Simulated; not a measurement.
**Point defect: Cu interstitial in BN**

Theory: DFT PBE+D3(BJ), scalar-relativistic, plane waves, PAW. Settings: 420 eV cutoff, 2×2×2 k-mesh, Gaussian smearing of 0.01 eV, collinear spin.

Host crystal, relaxed:

```
B N
1.0
     1.25306    0.72345    3.29488
    -1.25306    0.72345    3.29488
     0.00000   -1.44691    3.29488
B N
1 1
Cartesian
  0.0000 0.0000 9.8817
  0.0000 0.0000 3.2890
```

Supercell of 48 atoms, rows in host cell vectors: -3 2 2; -3 3 -1; -3 -1 3. Atoms relax at the host's cell, keeping the symmetry that the supercell leaves at the site. The cell is small, so energies carry finite-size errors of tenths of an eV. The host's Kohn–Sham gap is 4.16 eV. Atoms are taken from and returned to the elements' standard states. Charged cells are corrected for image charges with the computed static dielectric tensor (mean 5.4) and aligned with the host's potential at far atoms (alignment terms reach 0.52 eV). No band-filling term is added, and the Fermi level counts from the host's valence band top.

Starting moments were lost in some runs.

Defect: Cu interstitial set at (0.438, 0.500, 0.625) of the host cell. In charge 0 some atom moved by up to 0.6 Å, so the relaxed defect can differ in kind from the start. Before relaxation its nearest neighbours are 1 N at 1.88 Å, 1 N at 1.89 Å, 1 B at 1.92 Å, 1 B at 2.02 Å, 1 N at 2.08 Å, 1 N at 2.18 Å, 1 B at 2.21 Å, 1 B at 2.22 Å.

```json
{"charge": "+1", "E_f at the valence band top (eV)": "1.29", "over the neutral state (eV)": "-3.34", "moment (μB)": "0.00", "largest move (Å)": "0.24", "atoms near the site": "1 N at 1.94 Å, 1 N at 2.04 Å, 1 B at 2.22 Å, 1 B at 2.23 Å, 1 B at 2.24 Å, 1 N at 2.41 Å, 1 N at 2.43 Å, 2 B at 2.52 Å"}
{"charge": "0", "E_f at the valence band top (eV)": "4.64", "over the neutral state (eV)": "0.00", "moment (μB)": "0.75", "largest move (Å)": "0.57", "atoms near the site": "1 N at 2.04 Å, 1 B at 2.05 Å, 1 B at 2.19 Å, 1 B at 2.23 Å, 1 N at 2.27 Å, 1 N at 2.43 Å, 1 B at 2.57 Å, 1 B at 2.63 Å"}
```

Among the charges computed the stable one is +1 at the valence band top, changing to 0 at 3.34 eV. In charge 0 the cell has partly filled bands: a level of the defect may be part filled, the carrier may sit in the host's bands, or levels may cross between the k points, so transitions that involve it are doubtful. Other sites of the defect weren't tried. Fractional moments come from partly filled bands of the small cell.

Wall-clock times, where recorded: PBE+D3(BJ) single point (48 atoms), 5.4 s; PBE+D3(BJ) relaxation (2 runs, 49 atoms), 4.6 to 13 min each. They ran on 4 threads of Arm Neoverse V2. Launch command: `dft run input.yaml --threads 4 --pin off --max-ram 10240MiB --backend cpu --events-out ev --progress --plain --runs-dir out`. This isn't a like-for-like benchmark. The machines were shared with other jobs. The program was a development build.
